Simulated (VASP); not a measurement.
Set up this calculation in VASP 6.6.1, as the native input.

```yaml
Task: atomic charges
Functional: PBEsol
Potentials_or_basis: VASP PAW PBE potentials, release 64 (In_d, Se)
Cutoff: 520 eV
k_mesh: 8 × 8 × 3
Occupations: gaussian, width 0.02 eV
Spin: no spin polarisation
Further_INCAR_settings: ALGO = Normal; EDIFF = 1e-07
```

The structure of In2Se3 lies in POSCAR:

```
In2Se3
1.0
    3.9754087609      0.0000000000      0.0000000000
    1.9860987340      3.4440312671      0.0000000000
    0.0164400351      0.0283337680      9.8640783640
In Se
2 3
Direct
    0.6668480600      0.6658312300      0.1896293000
    0.3331519400      0.3341687700      0.8103707000
    0.6665612000      0.6688156900      0.6763452800
    0.3334388000      0.3311843100      0.3236547200
    0.0000000000      0.0000000000      0.0000000000
```

The cell comes from a database or a generator and needn't be the stable form of this composition.

These files were run (other wordings do the same):

INCAR

```
ALGO     = Normal         # electronic algorithm
EDIFF    = 1E-7           # SCF threshold, eV
ENCUT    = 520            # plane-wave cutoff, eV
GGA      = PS             # functional
ISIF     = 2              # what is computed and relaxed
ISMEAR   = 0              # smearing method
LASPH    = T              # aspherical terms in the spheres
LCHARG   = T              # write CHGCAR
LELF     = T              # ELF
LORBIT   = 10             # projections on sites
LREAL    = F              # projectors in reciprocal space
LVHAR    = T            
LWAVE    = F              # write WAVECAR
NELM     = 60             # most SCF steps
PREC     = Accurate       # precision mode
SIGMA    = 0.02           # smearing width, eV
```

KPOINTS

```
k-points
0
Gamma
  8 8 3
```

Potentials or basis: VASP PAW PBE potentials, release 64 (In_d, Se).

Launch:

```bash
$ cat potpaw_PBE.64/In_d/POTCAR potpaw_PBE.64/Se/POTCAR > POTCAR
$ mpirun -np 1 vasp_std > vasp.out
```

Results of the run:

```json
{
 "Pressure": "-0.9 GPa",
 "Largest force": "0.119 eV/Å",
 "Band gap on the k mesh": "0.15 eV, indirect (least direct gap 0.51 eV)",
 "Valence electrons inside the program's atomic spheres": "In 11.31; Se 3.82, 3.81"
}
```

Caveat: the PAW data sets were made with another functional, which shifts forces and pressure a little; spin-orbit coupling is left out, which moves the levels of the heavy elements; an odd mesh through Γ misses points on the zone boundary, where band edges often lie.

Run time: 2.9 min on 1 thread of Intel(R) Xeon(R) 6975P-C (Granite Rapids), on a shared host, peak memory 0.46 GiB.
